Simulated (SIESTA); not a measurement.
The system is B2W.

```
W B
1.0
     3.02000    0.00000    0.00000
    -1.51000    2.61540    0.00000
     0.00000    0.00000    3.05000
W B
1 2
Direct
  0.00000 0.00000 0.00000
  0.66667 0.33333 0.50000
  0.33333 0.66667 0.50000
```

| Property | Result |
| --- | --- |
| Program | SIESTA 5.4.2 |
| Task | single point |
| Functional | PBEsol |
| Potentials or basis | PseudoDojo 0.4 standard (PBEsol files) |
| Basis | DZP (energy shift 0.003 Ry; two zetas on semicore shells) |
| Grid cutoff | 800 Ry |
| Energy shift | 0.003 Ry |
| k mesh | 10 × 10 × 9 |
| Occupations | fermi-dirac, width 0.05 eV |
| Spin | no spin polarisation |

On this cell: pressure 36.0 GPa; largest force under 0.003 eV/Å; band gap on the k mesh none (metal or under the smearing width).

The same run follows on a disturbed copy (atoms moved at random, drawn with an rms of 0.05 Å):

```
W B
1.0
     3.02000    0.00000    0.00000
    -1.51000    2.61540    0.00000
     0.00000    0.00000    3.05000
W B
1 2
Direct
  0.00077 0.00275 0.99415
  0.65802 0.32904 0.50565
  0.33901 0.68483 0.49488
```

Task: What does the disturbed cell give?

Result: The energy (extrapolated to zero smearing) moves by +13.4 meV/atom; pressure 36.6 GPa; largest force 1.110 eV/Å; band gap on the k mesh none (metal or under the smearing width).

Forces on the atoms (eV/Å):
```
W   -0.094  0.037  0.389
B    0.180  1.015 -0.411
B   -0.086 -1.050  0.023
```

Stress tensor (GPa, compression positive):
```
32.47  0.02 -0.17
 0.02 33.11 -0.17
-0.17 -0.17 44.26
```

Caveats: short orbitals over semicore shells can move pressures by several GPa; the basis of atomic orbitals isn't converged, which shifts pressures, moduli and gaps; the pressure on the cell as given is tens of GPa (some runs).

Cost: of two timed runs behind this (PBEsol single point; inputs of 3 atoms), the shorter took 2.7 min of wall time and the longer 2.9 min, on one thread of Arm Neoverse V2. Launch command: `siesta < B2W.fdf > B2W.out 2>&1`. The hosts were shared with other jobs, which can slow a run.
